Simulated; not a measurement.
Write the native input for the program that does the following.

| Property | Result |
| --- | --- |
| Task | Born charges and dielectric tensor |
| Functional | PBE |
| Potentials or basis | built-in PAW |
| Cutoff | 420 eV (not typed: the program's choice for these potentials) |
| k mesh | 8 × 8 × 8 |
| Occupations | fixed |
| Spin | no spin polarisation |

The system is AlAs.

```
As Al
1.0
     0.00000    2.83040    2.83040
     2.83040    0.00000    2.83040
     2.83040    2.83040    0.00000
As Al
1 1
Direct
  0.75000 0.75000 0.75000
  0.00000 0.00000 0.00000
```

The input as run:

input.yaml

```yaml
crystal:
  lattice:
    - [0.0, 2.8304, 2.8304]
    - [2.8304, 0.0, 2.8304]
    - [2.8304, 2.8304, 0.0]
  atoms:
    - { symbol: As, position: [0.75, 0.75, 0.75] }
    - { symbol: Al, position: [0.0, 0.0, 0.0] }
hamiltonian:
  xc: pbe
  pseudopotentials: { kind: paw }
kpoints:
  mp_grid: { grid: [8, 8, 8] }
scf:
  occupations: { method: fixed }
output:
  eigenvalues: true
dielectric:
  method: response
```

Potentials or basis: built-in PAW.

The run is started by

```bash
$ dft run input.yaml --threads 2 --pin off --max-ram 5632MiB --backend cpu --events-out ev --progress --plain --runs-dir out
```

Results of the run:

The band gap on the k mesh is 1.44 eV, indirect (least direct gap 2.05 eV) and the electronic dielectric tensor (diagonal) is 9.28. The born charges (mean of the diagonal) is As -2.14; Al +2.14 e.

Wall time 81 s on 2 threads of Intel(R) Xeon(R) Processor @ 2.50GHz (Skylake/Cascade Lake), with other jobs on the host, peak memory 0.51 GiB.
